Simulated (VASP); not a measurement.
# AlGaN2 (P-4m2) in VASP: notebook, part 2 of 2

VASP 6.6.1.

### 5 Single point, PBE (the perfect crystal in a cell of 16 atoms)

INCAR

```
PREC = Accurate
ENCUT = 520
EDIFF = 1E-6
ISMEAR = 0
SIGMA = 0.01
LREAL = Auto
LASPH = T
NELM = 100
ALGO = Fast
ISIF = 2
LWAVE = F
LCHARG = F
GGA = PE
NBANDS = 66
```

KPOINTS

```
regular mesh
0
Gamma
  3 3 3
```

POSCAR

```
AlGaN2
1.0
    3.1682734786      3.1682734786     -4.4631407452
   -3.1682734786      3.1682734786      4.4631407452
    3.1682734786     -3.1682734786      4.4631407452
Al Ga N
4 4 8
Direct
    0.5000000000      0.5000000000      0.5000000000
    0.5000000000      0.0000000000      0.0000000000
    0.0000000000      0.0000000000      0.5000000000
    0.0000000000      0.5000000000      0.0000000000
    0.5000000000      0.5000000000      0.0000000000
    0.5000000000      0.0000000000      0.5000000000
    0.0000000000      0.0000000000      0.0000000000
    0.0000000000      0.5000000000      0.5000000000
    0.2500000000      0.3691374583      0.6191374583
    0.2500000000      0.8691374583      0.1191374583
    0.7500000000      0.8691374583      0.6191374583
    0.7500000000      0.3691374583      0.1191374583
    0.7500000000      0.3808625417      0.6308625417
    0.7500000000      0.8808625417      0.1308625417
    0.2500000000      0.8808625417      0.6308625417
    0.2500000000      0.3808625417      0.1308625417
```

Potentials or basis: VASP PAW PBE potentials, release 64 (Al, Ga_d, N).

Started as:

```
cat potpaw_PBE.64/Al/POTCAR potpaw_PBE.64/Ga_d/POTCAR potpaw_PBE.64/N/POTCAR > POTCAR
mpirun -np 1 vasp_std > vasp.out
```

OUTCAR:

```text
PREC = Accurate
   ENCUT = 520
   EDIFF = 1E-6
   ISMEAR = 0
   LREAL = Auto
   LASPH = T
   NELM = 100
   ISIF = 2
   GGA = PE

 ion  position               nearest neighbor table
   1  0.500  0.500  0.500-  11 1.91  13 1.91  16 1.91   9 1.91   3 3.17   4 3.17   4 3.17   3 3.17

   2  0.500  0.000  0.000-  12 1.91  14 1.91  15 1.91  10 1.91   3 3.17   4 3.17   3 3.17   4 3.17

   3  0.000  0.000  0.500-   9 1.91  14 1.91  15 1.91  11 1.91   1 3.17   2 3.17   2 3.17   1 3.17

   4  0.000  0.500  0.000-  10 1.91  13 1.91  16 1.91  12 1.91   1 3.17   2 3.17   1 3.17   2 3.17

   5  0.500  0.500  0.000-   9 1.97  12 1.97  14 1.97  16 1.97
   6  0.500  0.000  0.500-  10 1.97  11 1.97  13 1.97  15 1.97
   7  0.000  0.000  0.000-  11 1.97  10 1.97  14 1.97  16 1.97
   8  0.000  0.500  0.500-  12 1.97   9 1.97  13 1.97  15 1.97
   9  0.250  0.369  0.619-   3 1.91   1 1.91   5 1.97   8 1.97
  10  0.250  0.869  0.119-   4 1.91   2 1.91   6 1.97   7 1.97
  11  0.750  0.869  0.619-   1 1.91   3 1.91   7 1.97   6 1.97
  12  0.750  0.369  0.119-   2 1.91   4 1.91   8 1.97   5 1.97
[... 204 lines left out ...]

 k-point     1 :       0.0000    0.0000    0.0000
  band No.  band energies     occupation
      1      -9.9291      2.00000
      2      -8.9034      2.00000
      3      -8.9034      2.00000
      4      -8.6399      2.00000
      5      -8.6399      2.00000
      6      -8.6053      2.00000
[... 391 lines left out ...]
     63      13.3282      0.00000
     64      13.7522      0.00000
 [bands above 64 left out]

------------------------ aborting loop because EDIFF is reached ----------------------------------------

  FORCE on cell =-STRESS in cart. coord.  units (eV):
  Direction    XX          YY          ZZ          XY          YZ          ZX
  --------------------------------------------------------------------------------------
  -------------------------------------------------------------------------------------
  Total       -0.1340206     -0.1340206     -0.1112667      0.0000000      0.0000000      0.0000000
  in kB       -1.1982193     -1.1982193     -0.9947864      0.0000000      0.0000000      0.0000000
  external PRESSURE =      -1.1304084 kB  Pullay stress =       0.0000000 kB

 VOLUME and BASIS-vectors are now :
 -----------------------------------------------------------------------------
  energy-cutoff  :      520.00
  volume of cell :      179.20
      direct lattice vectors                 reciprocal lattice vectors
     3.168273479  3.168273479 -4.463140745     0.157814659  0.157814659  0.000000000
    -3.168273479  3.168273479  4.463140745     0.000000000  0.157814659  0.112028732
     3.168273479 -3.168273479  4.463140745     0.157814659  0.000000000  0.112028732

 POSITION                                       TOTAL-FORCE (eV/Angst)
 -----------------------------------------------------------------------------------
      1.58414      1.58414      2.23157         0.000000      0.000000     -0.000000
      1.58414      1.58414     -2.23157        -0.000000      0.000000     -0.000000
      1.58414     -1.58414      2.23157         0.000000      0.000000     -0.000000
     -1.58414      1.58414      2.23157        -0.000000      0.000000     -0.000000
      0.00000      3.16827      0.00000        -0.000000      0.000000     -0.000000
      3.16827      0.00000      0.00000        -0.000000     -0.000000     -0.000000
[... 8 lines left out ...]
      0.00000      1.58414      5.63126         0.000000     -0.000000      0.025424
      0.00000      1.58414      1.16812         0.000000     -0.000000      0.025424
 -----------------------------------------------------------------------------------
    total drift:                                0.000006     -0.000003      0.000001

  FREE ENERGIE OF THE ION-ELECTRON SYSTEM (eV)
  ---------------------------------------------------
  free  energy   TOTEN  =      -107.9504276472 eV

  energy  without entropy=     -107.9504276472  energy(sigma->0) =     -107.95042765
```

stdout:

```text
POSCAR found type information on POSCAR AlGaN
 POSCAR found :  3 types and      16 ions
 scaLAPACK will be used
 LDA part: xc-table for (Slater+PW92), standard interpolation
 POSCAR, INCAR and KPOINTS ok, starting setup
 FFT: planning ... GRIDC
 FFT: planning ... GRID_SOFT
 FFT: planning ... GRID
 WAVECAR not read
 entering main loop
```

Wall time 77 s (1 thread of Intel Xeon 6975P-C (Granite Rapids), shared host); peak memory 0.34 GiB.

What came out:

```
Free energy            : -107.9504 eV
Pressure               : -0.1 GPa
Largest force          : 0.025 eV/Å
Band gap on the k mesh : 2.65 eV
```

Forces in eV/Å, atoms in the order of the input:
```
Al   0.000  0.000  0.000
Al   0.000  0.000  0.000
Al   0.000  0.000  0.000
Al   0.000  0.000  0.000
Ga   0.000  0.000  0.000
Ga   0.000  0.000  0.000
Ga   0.000  0.000  0.000
Ga   0.000  0.000  0.000
N    0.000  0.000 -0.025
N    0.000  0.000 -0.025
N    0.000  0.000 -0.025
N    0.000  0.000 -0.025
N    0.000  0.000  0.025
N    0.000  0.000  0.025
N    0.000  0.000  0.025
N    0.000  0.000  0.025
```

Caveat: the k mesh is coarse (spacing up to 0.47 Å⁻¹), so the values aren't converged.

### 6 Summary

```csv
potentials or basis,cell,k mesh,smearing,mesh quality,gap on the mesh (eV),pressure (GPa),largest force (eV/Å)
"VASP PAW PBE potentials, release 64 (Al, Ga_d, N)",strained and moved within the space group,10 × 10 × 6,gaussian 0.02 eV,not flagged,2.13,-10.4,1.77
"VASP PAW PBE potentials, release 64 (Al, Ga_d, As)","N replaced by As, lengths x 1.150, strained and moved within the space group",10 × 10 × 8,gaussian 0.01 eV,not flagged,0.15,54.7,5.66
"VASP PAW PBE potentials, release 64 (In_d, Ga_d, N)","Al replaced by In, lengths x 1.033, strained and moved within the space group",10 × 10 × 8,gaussian 0.01 eV,not flagged,0.18,4.9,3.53
"VASP PAW PBE potentials, release 64 (Al, Ga_d, N)",the perfect crystal in a cell of 16 atoms,3 × 3 × 3,gaussian 0.01 eV,coarse,2.65,-0.1,0.03
```

Alike in all rows: task single point; level PBE; no spin polarisation; cutoff (eV) 520.

Caveats: some runs use coarse meshes; forces of over 1 eV/Å show positions far from the minimum, so gaps and moduli don't describe the material at rest (some runs); so large a pressure means that the cell lies far from this level's equilibrium, or that cutoff or potentials fall short (some runs); spin-orbit coupling is left out, which moves the levels of the heavy elements (some runs).

Total energies depend on the potentials used, so only differences within one code and one set of settings carry meaning.
